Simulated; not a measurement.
A crystal relaxed with r2SCAN has space group Pnnm (No. 58) and a = 4.783 Å, b = 5.759 Å, c = 3.583 Å.

```csv
atom,site,x,y,z
Xx,2a,0.0000,0.0000,0.0000
Se,4g,0.2134,0.3697,0.0000
```

The r2SCAN gap is indirect, 0.79 eV (Γ–X (0.74 of the way from Γ) to T), below the direct gap of 1.37 eV at k = (1/3, 1/4, 1/4). With HSE06 the valence top lies at Γ–X (0.74 of the way from Γ) and the conduction bottom at Y, 1.69 eV higher; the smallest vertical gap, at Γ–X (0.74 of the way from Γ), is 2.21 eV. PBE gives an indirect gap of 0.35 eV, from Γ–X (0.70 of the way from Γ) to T; the least direct gap is 0.86 eV at Y–T (0.75 of the way from Y). Meshes: r2SCAN 6×4×8, HSE06 4×4×4, PBE 6×4×8. r2SCAN's ε∞ is 20.4, 18.2 and 15.6 along x, y and z.

Task: Which element is Xx?
A. Os
B. Fe
C. Ru

Result: B. Xx is Fe: FeSe2 (Pnnm) from a database of computed structures. Fe is surrounded by 6 Se at 2.36–2.38 Å; Se is surrounded by 3 Fe at 2.36–2.38 Å and 1 Se at 2.53 Å.

The values are computed, spin-unpolarised, and not measurements.

Spin-orbit coupling is left out.

Where an edge lies off the special points, it is a point of the mesh or the k point where a search put PBE's edge or least direct gap, reused for the other functionals, whose own edges may lie a little apart; PBE's own value is read along its path and can be a few hundredths of an eV high.

Coordinates of k points refer to the reciprocal vectors of the primitive cell of the runs.

The meshes of the hybrids are coarse, so their gaps aren't converged to the digits shown.

Timing: 8 timed runs behind this (inputs of 6 atoms) took 7 s to 4.2 min of wall time each (median 40 s), on 2 threads of AMD EPYC 7R13 (Zen 3), plus one NVIDIA H100 GPU for 2 of the runs. Among them: PBE band structure, 11 s on 2 threads; r2SCAN single point, 17 s on 2 threads; r2SCAN relaxation, 54 s on 2 threads; HSE06 single point, 1.9 min on one NVIDIA H100 GPU, with 2 threads. The times give a sense of scale, and aren't a controlled comparison. The hosts were shared, and the program was a development build.
